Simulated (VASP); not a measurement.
The system is TiZn3.

```
CELL_PARAMETERS angstrom
3.88083 0.00000 0.00000
0.00000 3.88083 0.00000
0.00000 0.00000 3.88083
ATOMIC_POSITIONS crystal
Zn 0.50000 0.00000 0.50000
Zn 0.50000 0.50000 0.00000
Zn 0.00000 0.50000 0.50000
Ti 0.00000 0.00000 0.00000
```

The cell comes from a database or a generator and needn't be the stable form of this composition.

| Property | Result |
| --- | --- |
| Program | VASP 6.6.1 |
| Task | relaxation of cell and atoms |
| Functional | PBE |
| Potentials or basis | VASP PAW PBE potentials, release 54 (Zn, Ti) |
| Cutoff | 600 eV |
| k mesh | 5 × 5 × 5 |
| Occupations | fermi-dirac, width 0.05 eV |
| Spin | no spin polarisation |

At the start: pressure 3.4 GPa; volume 14.61 Å³/atom.

Q: How do energy, volume and symmetry change on relaxing?

A: Over 3 steps the energy falls by 4.7 meV/atom and the volume is 15.07 Å³/atom (+3.1 %); space group Pm-3m (No. 221, to 0.05 Å).

Step by step:
```
step  energy change (eV)  largest force (eV/Å)  pressure (GPa)  volume (Å³)
   1              0.0000                0.0000            3.37        58.45
   2             -0.0155                0.0000           -1.44        61.09
   3             -0.0187                0.0000            0.03        60.28
```

Final structure:
```
Zn Ti
1.0
     3.92099    0.00000    0.00000
     0.00000    3.92099    0.00000
     0.00000    0.00000    3.92099
Zn Ti
3 1
Direct
  0.50000 0.00000 0.50000
  0.50000 0.50000 0.00000
  0.00000 0.50000 0.50000
  0.00000 0.00000 0.00000
```

Run time: the PBE cell relaxation behind this (4 atoms in its input) needed 48 s of wall time on one MPI rank of Intel Xeon Platinum 8175M (Skylake/Cascade Lake). The command was `mpirun -np 1 vasp_std > vasp.out`. The host was shared with other jobs, which can slow a run.
